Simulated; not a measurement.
# GaP (P6_3mc) in the unnamed code: notebook

One crystal, GaP, is run at these levels: HSE06, PBE0; tasks: band structure.

Program: the unnamed code. These are calculated values, not measurements. Logs are shortened: lines on timing, memory, paths and dates and some standing lists are left out, and cuts for length are marked.

### Step 1. Starting point

Symmetry: P6_3mc, No. 186, hexagonal system. The conventional cell has a = 3.842 Å, b = 3.842 Å, c = 6.333 Å, α = 90.00°, β = 90.00°, γ = 120.00°. Ga (site symmetry 3m) is surrounded by 4 P at 2.36 to 2.37 Å. Around P (site symmetry 3m) lie 4 Ga at 2.36 to 2.37 Å.

Measurements of this composition are mostly on another form, of space group No. 216.

### Step 2. Band structure, HSE06

Input file input:

```
crystal:
  lattice:
    - [3.8417188846, 0.0, 0.0]
    - [-1.9208594423, 3.3270261483, 0.0]
    - [0.0, 0.0, 6.33293273]
  atoms:
    - { symbol: Ga, position: [0.3333333333, 0.6666666667, 5.449e-05] }
    - { symbol: Ga, position: [0.6666666667, 0.3333333333, 0.50005449] }
    - { symbol: P, position: [0.3333333333, 0.6666666667, 0.37394551] }
    - { symbol: P, position: [0.6666666667, 0.3333333333, 0.87394551] }
hamiltonian:
  xc: hse06
  pseudopotentials: { kind: paw }
kpoints:
  mp_grid: { grid: [6, 6, 4] }
  band_path:
    path:
      - [[0.0, 0.0, 0.0], [0.5, 0.0, 0.0], [0.3333333333, 0.3333333333, 0.0], [0.0, 0.0, 0.0], [0.0, 0.0, 0.5], [0.5, 0.0, 0.5], [0.3333333333, 0.3333333333, 0.5], [0.0, 0.0, 0.5]]
      - [[0.5, 0.0, 0.5], [0.5, 0.0, 0.0]]
      - [[0.3333333333, 0.3333333333, 0.0], [0.3333333333, 0.3333333333, 0.5]]
    npoints: 4
scf:
  occupations: { method: fermi_dirac, width: 0.05 }
  n_extra_bands: 10
output:
  forces: true
  stress: true
  eigenvalues: true
  fatbands: false
```

Potentials or basis: unnamed-code PAW.

Output:

```text
Warning: output.stress: scf.convergence.dr2_threshold = 1e-7 eV (the SCF's general default) is looser than the 4e-10 eV advised for a printed stress (1e-10 eV for each atom of the cell: 4). What an SCF threshold leaves in a stress goes as its square root, and in the free energy as the threshold itself, and one threshold admits the most on a small cell: of the crystals measured, under no hybrid functional and no lock of the moments, on runs that ended without the residual-converged pass, on stresses that held no estimate of that error, the worst erred by over 100 MPa in a component at 1e-7 eV an atom and by under 5 at 1e-10. Set scf.convergence.dr2_threshold to 4e-10 eV or tighter. The threshold is an SCF's pass mark: one that does not reach it within its budget of iterations ends unconverged, or closes short of it on a stop that the run arms, and scf.convergence.dr2_threshold's page says what that costs each kind of run
Warning: output.stress: scf.exx.energy_threshold = 1e-6 eV is looser than the 4e-8 eV advised for a stress under a hybrid functional (1e-8 eV for each atom of the cell: 4). Every SCF of the exchange loop can meet its threshold on dr2 while the loop round them stops early: no threshold on dr2 bounds what that leaves in the stress. Set scf.exx.energy_threshold to 4e-8 eV or tighter. The threshold is the loop's pass mark: a loop that does not reach it within its budget of cycles ends unconverged, and scf.exx.energy_threshold's page has the law
scf.n_extra_bands = 10 over 18 filled bands (N_el = 36.0): the run solves 28 bands
GPUs: using 1 of 1 available (devices: 1).
Engine: dft, x86_64-unknown-linux-gnu
Pseudopotentials: kind: paw
Pseudopotential: Ga, paw, valence charge 13, recommended cutoff 420 eV (normal), Ga.paw
Pseudopotential: P, paw, valence charge 5, recommended cutoff 420 eV (normal), P.paw
Functional definition: HSE06
  parameter a = 0.25
  parameter omega = 0.11/bohr
  exchange = pbe_x - a*pbe_x_sr(omega) + a*exact_x_sr(omega)
  correlation = pbe_c
device memory: the entry about to start is reckoned to put 0.8 GiB on a device that reports 74.4 GiB free (of which the cap on the GPU budget leaves the run 18.0 GiB)
GPU FFT provider: cuFFT
GPU libraries: cuBLAS 13.8.2, cuFFT 12.4.0, cuSOLVER 12.3.4
Crystal: 4 atoms, lattice volume = 80.944 Å³
Basis set: ecut = 420 eV, 1581 PW (Γ), exchange–correlation on 54×54×90 points (8 copies of the dense FFT grid, shifted against one another)
Bands: 28, of which v1, the nominal top of the filled ones, is band 18 counted from 1 (17 counted from 0)
Symmetry: 12 space group operations
Space group: P63mc (ITA 186), of the structure as read, at distance tolerance 4.3e-5 Å
k-points: 21 of 144 (time reversal used)
Non-local potential: Ga, projectors of the file, l = 0: 2, l = 1: 2, l = 2: 3, l = 3: 1
Non-local potential: P, projectors of the file, l = 0: 2, l = 1: 2, l = 2: 2
PAW form: soft (Blöchl's): semilocal exchange-correlation on the pseudo side does not see the compensation charge
PAW frozen core: Ga, regenerated for the run's functional, and the local potential with it (the file was generated under x = pbe(κ = 0.804, μ = 0.2195149727645171), c = pbe(β = 0.06672455060314922))
PAW frozen core: P, regenerated for the run's functional, and the local potential with it (the file was generated under x = pbe(κ = 0.804, μ = 0.2195149727645171), c = pbe(β = 0.06672455060314922))
PAW one-centre angular grid: Ga, 590 points (default); XC on 64 Gauss nodes
PAW one-centre angular grid: P, 110 points (default); XC on 64 Gauss nodes
Initial density: superposition of atomic densities (neutral atoms: chi_scale 0, normalization atom), corrected by the library's trained network
Initial wavefunctions: pseudopotential atomic-orbital guess
GPU buffer pool allocated for 32805 grid points (all kernels)
GPU transforms: local potential and band sums: pruned to the plane-wave sphere, on 25×25×45
Functional: x = pbe(κ = 0.804, μ = 0.2195149727645171), c = pbe(β = 0.06672455060314922), warm-up for x = pbe(κ = 0.804, μ = 0.2195149727645171) + 0.25 (exact − pbe) at short range (hse, ω = 0.20786987370883472 Å⁻¹), c = pbe(β = 0.06672455060314922); HSE06 as pw.x's `hse` composes it (authors' and Libxc's form: `xc: wpbeh`)
SCF iter   1: F=—  HF=-9079.043763 eV  |F-HF|=—  |Δ(HF+E_count)|=         —  Δρ=1.47e-3  dr2=2.84e-3  ethr=1.77e-3  ⟨swp⟩=12.1  Hψ=2778  notcnv=0
preconditioner: auto → none  [insulator: Δε(μ)=1.353 eV  Ē_g=16.373 eV  σ=0.050 eV  W_gap=1.00  n_scr=22 (ndim 8)  ℏωp=24.8 eV  f_vac=0.022  D(μ)=0.00/eV (n_scr^D=0)]
iter 2 solved again at ethr=5.13e-7 eV; its pass at ethr=7.88e-6 eV (dr2=1.85e-4 eV) is discarded
SCF iter   2: F=-9079.043495 eV  HF=-9079.043534 eV  |F-HF|=3.88e-5  |Δ(HF+E_count)|=   2.29e-4  Δρ=4.74e-4  dr2=1.84e-4  ethr=5.13e-7  ⟨swp⟩=3.0  Hψ=2824  notcnv=0  defer=1
SCF 1 stopped early in 2 iterations: F = -9079.043495 eV  dr2 = 1.84e-4
device memory: the entry about to start is reckoned to put 1.4 GiB (of the 1.5 GiB reckoned in all, the device holds 0.1 GiB already) on a device that reports 74.8 GiB free (of which the cap on the GPU budget leaves the run 17.9 GiB)
GPU FFT provider: cuFFT
[... 14 lines left out ...]
SCF iter   6: F=—  HF=-9081.175354 eV  |F-HF|=—  |Δ(HF+E_count)|=   3.29e-4  Δρ=1.24e-4  dr2=5.77e-6  ethr=1.86e-8  ⟨swp⟩=4.5  Hψ=1983  notcnv=0  defer=1
SCF iter   7: F=-9081.175343 eV  HF=-9081.175343 eV  |F-HF|=4.16e-8  |Δ(HF+E_count)|=   1.05e-5  Δρ=1.83e-5  dr2=2.77e-7  ethr=1.56e-8  ⟨swp⟩=4.0  Hψ=1452  notcnv=0
SCF 2 stopped early in 7 iterations: F = -9081.175343 eV  dr2 = 2.77e-7
  Residual-converged pass: ⟨swp⟩=3.3  Hψ=1230  notcnv=0  max |occ|·‖R‖ = 6.5e-6 eV (tolerance 6.7e-6 eV)  dr2=2.76e-7  dr2_onsite=9.81e-9  max |Δocc| = 8.6e-17
hybrid outer 1: dexx = +1.547e-2 eV, tail = 4.75e-5 eV
GPU FFT provider: cuFFT
GPU libraries: cuBLAS 13.8.2, cuFFT 12.4.0, cuSOLVER 12.3.4
GPU buffer pool allocated for 32805 grid points (all kernels)
GPU transforms: local potential and band sums: pruned to the plane-wave sphere, on 25×25×45
Exchange kernel: α = 0.2500, screened, ω = 0.2079 Å⁻¹, Wigner–Seitz truncation, v(0) = 1046.6388 eV·Å³, q-mesh 6×6×4, nearest image of the exchange supercell L = 23.05 Å, pair-density grid 18×18×30, without the augmentation charges, whose exchange is taken in its separable form by FFT convolution over the k-point mesh (sized by the pseudopotential files, 24×24×45 at the most), smooth part of the exact exchange by density-matrix convolution in up to 4.02 GiB of GPU memory as planned if the GPU has room (build and FFT work areas not counted)
Frozen-core exchange: fock
SCF iter   1: F=—  HF=-9081.175066 eV  |F-HF|=—  |Δ(HF+E_count)|=         —  Δρ=4.92e-5  dr2=3.06e-6  ethr=6.60e-7  ⟨swp⟩=4.4  Hψ=1386  notcnv=0
preconditioner: auto → none  [insulator: Δε(μ)=2.172 eV  Ē_g=18.997 eV  σ=0.050 eV  W_gap=1.00  n_scr=22 (ndim 8)  ℏωp=24.8 eV  f_vac=0.022  D(μ)=0.00/eV (n_scr^D=0)]
SCF iter   2: F=—  HF=-9081.175066 eV  |F-HF|=—  |Δ(HF+E_count)|=   2.09e-7  Δρ=1.63e-5  dr2=5.06e-7  ethr=7.52e-9  ⟨swp⟩=4.0  Hψ=1455  notcnv=0
SCF iter   3: F=—  HF=-9081.175069 eV  |F-HF|=—  |Δ(HF+E_count)|=   3.83e-6  Δρ=1.23e-5  dr2=1.19e-7  ethr=1.62e-10  ⟨swp⟩=4.6  Hψ=1935  notcnv=0  defer=1
SCF iter   4: F=—  HF=-9081.175069 eV  |F-HF|=—  |Δ(HF+E_count)|=   2.71e-8  Δρ=1.03e-6  dr2=1.32e-8  ethr=1.62e-10  ⟨swp⟩=3.0  Hψ=1336  notcnv=0
SCF iter   5: F=—  HF=-9081.175069 eV  |F-HF|=—  |Δ(HF+E_count)|=   9.32e-8  Δρ=1.62e-6  dr2=2.76e-9  ethr=1.52e-12  ⟨swp⟩=4.6  Hψ=1981  notcnv=0  defer=1
SCF iter   6: F=-9081.175069 eV  HF=-9081.175069 eV  |F-HF|=1.82e-12  |Δ(HF+E_count)|=  8.11e-10  Δρ=6.88e-8  dr2=6.14e-10  ethr=1.52e-12  ⟨swp⟩=3.1  Hψ=1138  notcnv=0
SCF 3 converged in 6 iterations: F = -9081.175069 eV  dr2 = 6.14e-10
  Residual-converged pass: ⟨swp⟩=3.0  Hψ=1069  notcnv=0  max |occ|·‖R‖ = 6.3e-7 eV (tolerance 6.3e-7 eV)  dr2=6.14e-10  dr2_onsite=6.83e-12  max |Δocc| = 7.8e-19
hybrid outer 2: dexx = +1.139e-6 eV, tail = 2.44e-8 eV, Δε = 2.63e-3 eV (about 6.11e-5 eV left of the loop's levels), ΔF = 4.40e-4 eV/Å (tail 1.43e-4)
device memory: the entry about to start is reckoned to put 0.6 GiB on a device that reports 62.6 GiB free (of which the cap on the GPU budget leaves the run 18.0 GiB)
NSCF: frozen V_eff on 39 k-points, pencils in batches of 32, up to order 124
hybrid SCF converged: 2 outer / 13 inner (+2 warm-up), last move |dexx| = 1.14e-6 eV, tail = 2.44e-8 eV
Stability not checked: this state was not tested for a lower state beside it, because the functional holds exact exchange (a hybrid, or Hartree-Fock), whose exchange loop this test does not read (fock_operator; see scf.lower_state_search)
Free energy (F): -9081.175066 eV
Frozen-core exchange: fock
Harris-Foulkes:  -9081.175066 eV  (|F-HF|=1.82e-12)
Internal energy: -9081.175066 eV  (E = F + TS)
E sigma→0 (E₀):  -9081.175066 eV
Fermi energy:    7.847229 eV
--- Per-component energies (eV) ---
  E_band       = -191.271067
  E_kinetic    = 370.744567
  E_local      = -4412.678659  (includes V_loc(G=0)·N_el)
  E_nonlocal   = 920.013502
  E_hartree    = 2047.543738
  E_xc         = -211.336957
  E_vxc        = -191.716017  (∫ρ·V_xc dr)
  E_exx        = -112.559273  (= α·E_x^exact, valence–valence)
  E_paw        = -5060.038601  (= ΣΔE_a)
  E_vpaw       = -747.603033  (= ΣTr[D̂ρ^β])
  E_aug_tail   = -0.000212  (compensation charges beyond the density's cutoff)
  E_ewald      = -2622.936358
  E_core_change = 0.073188  (= ΣΔE_core)
  E_smearing   = -0.000000  (= −TS)
  E_closure    = -0.000001  (closes the sum)
  Σ components = -9081.175066   (vs F -9081.175066, Δ=0.00e0)
--- Forces (eV/Å), atoms counted from 1 ---
  atom   1  Ga     0.00000000    -0.00000000    -0.00348949
  atom   2  Ga     0.00000000     0.00000000    -0.00348949
  atom   3  P      0.00000000    -0.00000000     0.00348619
  atom   4  P     -0.00000000     0.00000000     0.00348619
  max |Σ_I F_I| component: 6.59e-6 eV/Å
--- Stress (GPa, compression-positive) ---
        0.815530      -0.000000       0.000000
       -0.000000       0.815530       0.000000
        0.000000       0.000000       0.615246
  P = ⅓ Tr σ = 0.7488 GPa (7.488 kbar)
--- Band table (eV; the first three rows and the last of 21) ---
  k-point 0: bands = ["-10.5150", "-10.4584", "-10.4536", "-10.4536", "-10.4398", "-10.4398", "-10.3665", "-10.3665", "-10.3490", "-10.3490", "-7.1402", "-4.9278", "-0.6028", "5.4086", "5.4086", "6.5745", "6.7698", "6.7698", "8.9424", "9.5735", "11.2683", "11.2683", "11.6903", "13.2678", "13.2678", "15.6225", "15.6225", "16.1567"]
  k-point 1: bands = ["-10.5067", "-10.4666", "-10.4520", "-10.4520", "-10.4422", "-10.4422", "-10.3635", "-10.3635", "-10.3512", "-10.3512", "-6.9258", "-5.4526", "0.3467", "4.9042", "5.5704", "5.5704", "6.5196", "6.5196", "9.1590", "10.4325", "11.4893", "11.4893", "11.8871", "12.8400", "12.8400", "16.1819", "16.2510", "16.2510"]
  k-point 2: bands = ["-10.4865", "-10.4865", "-10.4475", "-10.4475", "-10.4475", "-10.4475", "-10.3570", "-10.3570", "-10.3570", "-10.3570", "-6.3128", "-6.3128", "2.4381", "2.4381", "6.0032", "6.0032", "6.0032", "6.0032", "9.7788", "9.7788", "12.0776", "12.0776", "12.0776", "12.0776", "14.0572", "14.0572", "17.2728", "17.2728"]
  k-point 20: bands = ["-10.5262", "-10.5262", "-10.4217", "-10.4217", "-10.4183", "-10.4183", "-10.3611", "-10.3611", "-10.3598", "-10.3598", "-4.1257", "-4.1257", "-0.5040", "-0.5040", "2.4542", "2.4542", "4.8717", "4.8717", "10.0549", "10.0549", "12.3961", "12.3961", "14.2524", "14.2524", "15.6877", "15.6877", "16.2386", "16.2386"]
```

Wall time 72 s (1 × NVIDIA H100 80GB HBM3 with 2 threads of AMD EPYC 7R13 (Zen 3), shared host); peak memory 2.9 GiB.

What came out:

| Quantity | Value |
| --- | --- |
| Free energy | -9081.1751 eV |
| Pressure | 0.7 GPa |
| Largest force | 0.003 eV/Å |
| Band gap on the k mesh | 2.17 eV, direct |
| Band gap along the path | 2.17 eV, direct |

Forces in eV/Å, atoms in the order of the input:
```
Ga   0.000  0.000 -0.003
Ga   0.000  0.000 -0.003
P    0.000  0.000  0.003
P    0.000  0.000  0.003
```

Levels at the corners of the path, in eV from the valence-band top:
```csv
point,band 15,band 16,band 17,band 18,band 19,band 20,band 21,band 22
Γ,-1.36,-0.20,0.00,0.00,2.17,2.80,4.50,4.50
M,-4.58,-3.01,-2.65,-1.32,2.21,3.76,4.55,5.51
K,-5.11,-3.40,-3.40,-3.14,2.86,6.12,6.12,7.68
Γ,-1.36,-0.20,0.00,0.00,2.17,2.80,4.50,4.50
A,-0.77,-0.77,-0.77,-0.77,3.01,3.01,5.31,5.31
L,-2.36,-2.36,-2.30,-2.30,2.43,2.43,3.79,3.79
H,-4.32,-4.32,-1.90,-1.90,3.29,3.29,5.63,5.63
A,-0.77,-0.77,-0.77,-0.77,3.01,3.01,5.31,5.31
L,-2.36,-2.36,-2.30,-2.30,2.43,2.43,3.79,3.79
M,-4.58,-3.01,-2.65,-1.32,2.21,3.76,4.55,5.51
K,-5.11,-3.40,-3.40,-3.14,2.86,6.12,6.12,7.68
H,-4.32,-4.32,-1.90,-1.90,3.29,3.29,5.63,5.63
```

Caveat: the PAW data sets come from PBE, with cores solved anew for the run's functional, which leaves a small shift of forces and pressure; the thresholds are loose for stress.

### Step 3. Band structure, PBE0

Changes to input since step 2:

```diff
@@ -11,3 +11,3 @@
 hamiltonian:
-  xc: hse06
+  xc: pbe0
   pseudopotentials: { kind: paw }
@@ -29 +29,5 @@
   fatbands: false
+  write_density: true
+  write_potential: true
+  elf: true
+  volumetric_format: npy
```

Potentials or basis: unnamed-code PAW.

It took 2.2 min on 1 × NVIDIA H100 80GB HBM3 with 2 threads of AMD EPYC 7R13 (Zen 3), shared host; peak memory 2.8 GiB.

The run converged. Its results:

- Free energy: -9081.6098 eV
- Pressure: 0.5 GPa
- Band gap on the k mesh: 2.83 eV, direct
- Band gap along the path: 2.83 eV, direct

Forces in eV/Å, atoms in the order of the input:
```
Ga   0.000  0.000 -0.003
Ga   0.000  0.000 -0.003
P    0.000  0.000  0.003
P    0.000  0.000  0.003
```

Stress tensor (GPa, compression positive):
```
0.58 0.00 0.00
0.00 0.58 0.00
0.00 0.00 0.39
```

Levels at the corners of the path, in eV from the valence-band top:
```csv
point,band 16,band 17,band 18,band 19,band 20,band 21
Γ,-0.19,0.00,0.00,2.83,3.45,5.19
M,-3.05,-2.70,-1.34,2.88,4.44,5.25
K,-3.45,-3.45,-3.20,3.52,6.84,6.84
Γ,-0.19,0.00,0.00,2.83,3.45,5.19
A,-0.78,-0.78,-0.78,3.67,3.67,6.01
L,-2.38,-2.33,-2.33,3.09,3.09,4.47
H,-4.39,-1.92,-1.92,3.96,3.96,6.33
A,-0.78,-0.78,-0.78,3.67,3.67,6.01
L,-2.38,-2.33,-2.33,3.09,3.09,4.47
M,-3.05,-2.70,-1.34,2.88,4.44,5.25
K,-3.45,-3.45,-3.20,3.52,6.84,6.84
H,-4.39,-1.92,-1.92,3.96,3.96,6.33
```

Caveat: the PAW data sets come from PBE, with cores solved anew for the run's functional, which leaves a small shift of forces and pressure; the thresholds are loose for stress.
